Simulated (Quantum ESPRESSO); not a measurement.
A run of Quantum ESPRESSO 7.5 is set up as follows.

File pw.in:

```
&CONTROL
  calculation = 'scf'
  prefix = 'pwscf'
  outdir = './tmp'
  pseudo_dir = './pseudo'
  tprnfor = .true.
  tstress = .true.
  disk_io = 'nowf'
/
&SYSTEM
  ibrav = 0
  nat = 4
  ntyp = 2
  ecutwfc = 70
  nbnd = 26
  occupations = 'smearing'
  smearing = 'fd'
  degauss = 0.00367493
/
&ELECTRONS
  conv_thr = 8d-10
  electron_maxstep = 120
  mixing_beta = 0.5
/
ATOMIC_SPECIES
As    74.9216 As_ONCV_PBE-1.2.upf
Ga    69.7230 Ga_ONCV_PBE-1.2.upf
CELL_PARAMETERS angstrom
   3.9935904432    0.0000000000    0.0000000000
  -1.9967952216    3.4585507761    0.0000000000
   0.0000000000    0.0000000000    6.5861091900
ATOMIC_POSITIONS crystal
As     0.6666666667    0.3333333333    0.8740159000
As     0.3333333333    0.6666666667    0.3740159000
Ga     0.6666666667    0.3333333333    0.4999841000
Ga     0.3333333333    0.6666666667    0.9999841000
K_POINTS automatic
4 4 2 0 0 0
```

Potentials or basis: SG15 PBE 1.2.

Command:

```console
$ OMP_NUM_THREADS=1 pw.x -in pw.in > pw.out
```

(1) Estimate the largest force.

(2) Predict the band gap on the k mesh.

Answers

(1) 0.029 eV/Å.

(2) 0.46 eV, direct.

Caveat: the k mesh is coarse (spacing up to 0.48 Å⁻¹), so the values aren't converged.

Run time: the PBE single point behind this (4 atoms in its input) took 33 s of wall time on one thread of Intel Xeon Platinum 8259CL (Skylake/Cascade Lake). The host was shared with other jobs.
